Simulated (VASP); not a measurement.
GaHO2: single point with PBE

GaHO2:

```
Ga O H
1.0
     2.96465    0.00000    0.00000
     0.00000    4.33356    0.00000
     0.00000    0.00000    4.90007
Ga O H
2 4 2
Direct
  0.00000 0.77525 0.00125
  0.50000 0.22475 0.50125
  0.50000 0.00880 0.85026
  0.00000 0.99120 0.35026
  0.50000 0.49504 0.14305
  0.00000 0.50496 0.64305
  0.00000 0.69493 0.51875
  0.50000 0.30507 0.01875
```

The cell comes from a database or a generator and needn't be the stable form of this composition.

```
Program             : VASP 6.6.1
Task                : single point
Functional          : PBE
Potentials or basis : VASP PAW PBE potentials, release 64 (Ga_d_GW, O_GW, H_GW)
Cutoff              : 550 eV
k mesh              : 9 × 6 × 6
Occupations         : gaussian, width 0.02 eV
Spin                : no spin polarisation
```

```json
{"Pressure": "7.5 GPa", "Largest force": "0.282 eV/Å", "Band gap on the k mesh": "3.41 eV, direct"}
```

Forces on the atoms (eV/Å):
```
Ga   0.000 -0.014 -0.022
Ga   0.000  0.014 -0.022
O    0.000  0.113  0.052
O    0.000 -0.113  0.052
O    0.000  0.126  0.145
O    0.000 -0.126  0.145
H    0.000  0.221 -0.175
H    0.000 -0.221 -0.175
```

Stress tensor (GPa, compression positive):
```
7.48 0.00 0.00
0.00 7.23 0.00
0.00 0.00 7.66
```

Levels at points of the mesh, in eV from the valence-band top:
| k point | band 23 | band 24 | band 25 | band 26 | band 27 | band 28 | band 29 | band 30 |
| --- | --- | --- | --- | --- | --- | --- | --- | --- |
| (0.00, 0.00, 0.00) | -0.28 | -0.27 | -0.23 | 0.00 | 3.41 | 7.85 | 8.15 | 9.46 |
| (0.00, 0.50, 0.00) | -0.86 | -0.62 | -0.25 | -0.02 | 5.86 | 5.88 | 8.11 | 8.25 |
| (0.00, 0.00, 0.50) | -0.71 | -0.71 | -0.19 | -0.19 | 6.29 | 6.29 | 10.21 | 10.21 |
| (0.00, 0.50, 0.50) | -0.63 | -0.63 | -0.61 | -0.61 | 6.79 | 6.79 | 8.49 | 8.49 |

It took 5.2 min on 1 thread of AMD EPYC 7R43 64-Core Processor (Zen 3) (shared host), peak memory 0.27 GiB.

As with any semilocal functional, this PBE gap is likely too small.
